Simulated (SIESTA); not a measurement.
The system is SnAs.

```xyz
2
Lattice="0.0000 2.8405 2.8405 2.8405 0.0000 2.8405 2.8405 2.8405 0.0000" Properties=species:S:1:pos:R:3 pbc="T T T"
Sn    0.0000    0.0000    0.0000
As    2.8405    2.8405    2.8405
```

| Item | Value |
| --- | --- |
| Program | SIESTA 5.4.2 |
| Task | single point |
| Functional | PBE |
| Potentials or basis | PseudoDojo 0.4 standard (PBE files) |
| Basis | DZP (energy shift 0.003 Ry; two zetas on semicore shells) |
| Grid cutoff | 500 Ry |
| Energy shift | 0.003 Ry |
| k mesh | 8 × 8 × 8 |
| Occupations | fermi-dirac, width 0.05 eV |
| Spin | no spin polarisation |

On this cell: pressure 6.4 GPa; largest force zero by symmetry; band gap on the k mesh none (metal or under the smearing width).

The same run follows on a disturbed copy (atoms moved at random, drawn with an rms of 0.05 Å):

```
Sn As
1.0
     0.00000    2.84050    2.84050
     2.84050    0.00000    2.84050
     2.84050    2.84050    0.00000
Sn As
1 1
Cartesian
  -0.0052 0.0232 0.0349
  2.8040 2.8376 2.8479
```

Question: What changes?

Answer: The energy (extrapolated to zero smearing) moves by +1.5 meV/atom; pressure 6.5 GPa; largest force 0.113 eV/Å; band gap on the k mesh none (metal or under the smearing width).

Forces on the atoms (eV/Å):
```
Sn  -0.070 -0.062 -0.064
As   0.069  0.062  0.064
```

Caveats: the basis of atomic orbitals isn't converged, which shifts pressures, moduli and gaps.

Timing: of two timed runs behind this (PBE single point; inputs of 2 atoms), the shorter needed 50 s of wall time and the longer 51 s, on one thread of Arm Neoverse V1. Launch command of the longer: `siesta SnAs.fdf > SnAs.out 2>&1`. The hosts were shared with other jobs, which can slow a run.
